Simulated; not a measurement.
## ScCu: course of a relaxation

Computed with DFT PBEsol, scalar-relativistic, plane waves, PAW. Run with 420 eV cutoff, 16×16×16 k-mesh, Gaussian smearing of 0.10 eV, no spin polarisation.

What was changed: biaxial strain in the a-b plane, c and atoms relaxed: -2.0 %.

Command:

```bash
dft run input.yaml --threads 1 --pin off --max-ram 2560MiB --backend cpu --events-out ev --progress --plain --runs-dir out
```

Input:

```yaml
crystal:
  lattice:
    - [3.1451991565, 0.0, 0.0]
    - [0.0, 3.1451991565, 0.0]
    - [0.0, 0.0, 3.2478995371]
  atoms:
    - { symbol: Sc, position: [0.5, 0.5, 0.5] }
    - { symbol: Cu, position: [0.0, 0.0, 0.0] }
basis:
  ecutwfc: 420
kpoints:
  mp_grid: { grid: [16, 16, 16] }
hamiltonian:
  xc: pbesol
scf:
  occupations: { method: gaussian, width: 0.1 }
output:
  forces: true
  stress: true
  eigenvalues: true
relax:
  adjacent_minimum: "off"
  f_tol: 0.008
  max_steps: 40
  cell: { stress_tol: 0.015, fix: [a, b, gamma] }
```

F is the free energy. Steps run on the plane waves of an earlier cell, but the last one, and at times one on the way, on a freshly chosen basis, so a repeated geometry can differ a little in energy. The held parts of the cell keep their stress, so P needn't end at zero.

Steps:

| step | F − F(1) (eV) | largest force component (eV/Å) | V (Å³/atom) | P (GPa) |
| --- | --- | --- | --- | --- |
| 1 | 0.0000 | 0.000 | 16.065 | 2.95 |
| 2 | -0.0011 | 0.000 | 16.226 | 1.87 |
| 3 | -0.0011 | 0.000 | 16.211 | 1.97 |
| 4 | -0.0012 | 0.000 | 16.211 | 1.97 |

Relaxed structure:

```
CELL_PARAMETERS angstrom
3.14520 0.00000 0.00000
0.00000 3.14520 0.00000
0.00000 0.00000 3.27751
ATOMIC_POSITIONS crystal
Sc 0.50000 0.50000 0.50000
Cu 0.00000 0.00000 0.00000
```

It takes space group P4/mmm (No. 123, tetragonal). Conventional cell: a = 3.145 Å, b = 3.145 Å, c = 3.278 Å, α = 90.00°, β = 90.00°, γ = 90.00°. Around Sc (site symmetry 4/mmm) lie 8 Cu at 2.76 Å and 4 Sc at 3.15 Å. Around Cu (site symmetry 4/mmm) lie 8 Sc at 2.76 Å and 4 Cu at 3.15 Å.

The run converged. Time: 20 s on 1 thread of AMD EPYC 9R45 96-Core Processor (Zen 5) (shared host), peak memory 0.58 GiB.